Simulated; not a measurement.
**Point defect: N vacancy in AlGaN₂**

The calculation used DFT PBE, scalar-relativistic, plane waves, PAW. Run with 420 eV cutoff, 2×2×2 k-mesh, shifted by half a step, Gaussian smearing of 0.01 eV, collinear spin in charge 0, +2 alone.

Host crystal, relaxed:

```xyz
4
Lattice="3.1722 0.0000 0.0000 -1.5861 2.7472 0.0000 0.0000 0.0000 5.1428" Properties=species:S:1:pos:R:3 pbc="T T T"
Al    0.0000    0.0000    5.1392
Ga    1.5861    0.9157    2.5574
N     1.5861    0.9157    0.5743
N     0.0000    0.0000    3.2305
```

Supercell of 36 atoms, rows in host cell vectors: 1 2 -1; 1 -1 -1; -2 -1 -1. Atoms relax at the host's cell, keeping the symmetry that the supercell leaves at the site. The cell is small, so energies carry finite-size errors of tenths of an eV. The host's Kohn–Sham gap is 2.69 eV. Atoms are taken from and returned to the elements' standard states. Charged cells are corrected for image charges with the computed static dielectric tensor (mean 9.7) and aligned with the host's potential at far atoms (alignment terms reach 1.27 eV; the program doubts the alignment in some charges, where it is up to 1.27 eV). No band-filling term is added, and the Fermi level counts from the host's valence band top.

Defect: N vacancy at (0.667, 0.333, 0.112) of the host cell.

What is the formation energy of the neutral defect?

5.17 eV.

Does the neutral defect carry a moment, and how do its surroundings relax?

It changes the cell's moment by 1.00 μB. The nearest neighbours before are 3 Al at 1.92 Å, 1 Ga at 1.98 Å; after relaxation the atoms near the site are 1 Ga at 1.92 Å, 3 Al at 1.92 Å; the largest move is 0.07 Å.

Charges +3, +2, +1, 0 were computed. Which is stable where in the gap?

Among the charges computed the stable one is +1 at the valence band top and stays so across the gap. Other sites of the defect weren't tried. Levels between neighbouring charges: (+3/+2) -0.14 eV, (+2/+1) -0.12 eV, (+1/0) 2.74 eV.

Cost: 8 of the runs behind this took 1.9 to 82 s of wall time each (median 31 s), on 1 to 4 threads of Arm Neoverse V1 or Arm Neoverse V2 (where recorded). Of these: PBE single point (36 atoms), 8.2 s on 4 threads; PBE relaxation (4 runs, 35 atoms), 34 to 82 s each on 4 threads. Launch command of the longest: `dft run input.yaml --threads 4 --pin off --max-ram 6144MiB --backend cpu --events-out ev --progress --plain --runs-dir out`. Each time covers all that its run computed. Some machines were shared, and the program was a development build.
